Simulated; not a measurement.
A relaxation computed with an electronic-structure code, from input to last step.

```yaml
crystal:
  lattice:
    - [-2.1829830902, 2.1829830902, 4.3102755277]
    - [2.1829830902, -2.1829830902, 4.3102755277]
    - [2.1829830902, 2.1829830902, -4.3102755277]
  atoms:
    - { symbol: Pb, position: [0.0, 0.0, 0.0] }
    - { symbol: F, position: [0.2309468085, 0.2309468085, 0.0] }
    - { symbol: F, position: [0.7690531915, 0.7690531915, 0.0] }
    - { symbol: F, position: [0.5, 0.0, 0.5] }
    - { symbol: F, position: [0.0, 0.5, 0.5] }
basis:
  ecutwfc: 420
kpoints:
  mp_grid: { grid: [10, 10, 10] }
hamiltonian:
  xc: pbesol
scf:
  occupations: { method: gaussian, width: 0.02 }
output:
  forces: true
  stress: true
  eigenvalues: true
relax:
  adjacent_minimum: "off"
  f_tol: 0.01
  max_steps: 30
  cell: { stress_tol: 0.1, fix: [volume] }
```

```bash
dft run input.yaml --threads 1 --pin off --max-ram 2560MiB --backend cpu --events-out ev --progress --plain --runs-dir out
```

These are results of DFT PBEsol, scalar-relativistic, plane waves, PAW, not measurements.

The volume is held at 1.06 times that of the relaxed cell.

Of 7 frames 6 are shown, positions in Å and forces in eV/Å; the SCF threshold varies from step to step. Steps run on the plane waves of an earlier cell, with a Pulay correction in the pressure. The basis is chosen afresh for the last frame, the zero of the energies, and at times for earlier ones too; energy and pressure step there, also at an unchanged geometry.

```xyz
5
Lattice="-2.1830 2.1830 4.3103 2.1830 -2.1830 4.3103 2.1830 2.1830 -4.3103" Properties=species:S:1:pos:R:3:forces:R:3 pbc="T T T" step=1 free_energy_over_end_meV_per_atom=3.41 pressure_GPa=-2.71
Pb    0.0000    0.0000    0.0000    0.0000    0.0000    0.0000
F     0.0000    0.0000    1.9909    0.0000    0.0000   -0.3981
F     0.0000    0.0000    6.6297    0.0000    0.0000    0.3981
F     0.0000    2.1830    0.0000    0.0000    0.0000    0.0000
F     2.1830    0.0000    0.0000    0.0000    0.0000    0.0000
5
Lattice="-2.1681 2.1681 4.3696 2.1681 -2.1681 4.3696 2.1681 2.1681 -4.3696" Properties=species:S:1:pos:R:3:forces:R:3 pbc="T T T" step=2 free_energy_over_end_meV_per_atom=0.12 pressure_GPa=-0.78
Pb    0.0000    0.0000    0.0000    0.0000    0.0000    0.0000
F     0.0000    0.0000    1.9720    0.0000    0.0000   -0.0399
F     0.0000    0.0000    6.7672    0.0000    0.0000    0.0399
F     0.0000    2.1681    0.0000    0.0000    0.0000    0.0000
F     2.1681    0.0000    0.0000    0.0000    0.0000    0.0000
5
Lattice="-2.1662 2.1662 4.3772 2.1662 -2.1662 4.3772 2.1662 2.1662 -4.3772" Properties=species:S:1:pos:R:3:forces:R:3 pbc="T T T" step=3 free_energy_over_end_meV_per_atom=0.08 pressure_GPa=-0.54
Pb    0.0000    0.0000    0.0000    0.0000    0.0000    0.0000
F     0.0000    0.0000    1.9698    0.0000    0.0000    0.0046
F     0.0000    0.0000    6.7847    0.0000    0.0000   -0.0046
F     0.0000    2.1662    0.0000    0.0000    0.0000    0.0000
F     2.1662    0.0000    0.0000    0.0000    0.0000    0.0000
5
Lattice="-2.1662 2.1662 4.3772 2.1662 -2.1662 4.3772 2.1662 2.1662 -4.3772" Properties=species:S:1:pos:R:3:forces:R:3 pbc="T T T" step=4 free_energy_over_end_meV_per_atom=0.01 pressure_GPa=-0.54
Pb    0.0000    0.0000    0.0000    0.0000    0.0000    0.0000
F     0.0000    0.0000    1.9698    0.0000    0.0000    0.0047
F     0.0000    0.0000    6.7847    0.0000    0.0000   -0.0047
F     0.0000    2.1662    0.0000    0.0000    0.0000    0.0000
F     2.1662    0.0000    0.0000    0.0000    0.0000    0.0000
5
Lattice="-2.1648 2.1648 4.3830 2.1648 -2.1648 4.3830 2.1648 2.1648 -4.3830" Properties=species:S:1:pos:R:3:forces:R:3 pbc="T T T" step=5 free_energy_over_end_meV_per_atom=0.00 pressure_GPa=-0.51
Pb    0.0000    0.0000    0.0000    0.0000    0.0000    0.0000
F     0.0000    0.0000    1.9710    0.0000    0.0000   -0.0158
F     0.0000    0.0000    6.7949    0.0000    0.0000    0.0158
F     0.0000    2.1648    0.0000    0.0000    0.0000    0.0000
F     2.1648    0.0000    0.0000    0.0000    0.0000    0.0000
5
Lattice="-2.1650 2.1650 4.3820 2.1650 -2.1650 4.3820 2.1650 2.1650 -4.3820" Properties=species:S:1:pos:R:3:forces:R:3 pbc="T T T" step=7 free_energy_over_end_meV_per_atom=0.00 pressure_GPa=-0.48
Pb    0.0000    0.0000    0.0000    0.0000    0.0000    0.0000
F     0.0000    0.0000    1.9701    0.0000    0.0000    0.0001
F     0.0000    0.0000    6.7938    0.0000    0.0000   -0.0001
F     0.0000    2.1650    0.0000    0.0000    0.0000    0.0000
F     2.1650    0.0000    0.0000    0.0000    0.0000    0.0000
```

It took 100 s on 1 thread of Arm Neoverse V1, with other jobs on the host, peak memory 0.46 GiB.

Spin–orbit coupling is left out, which can shift energies with elements as heavy as these. The cell holds layers, and where no dispersion correction was added their binding is poorly described.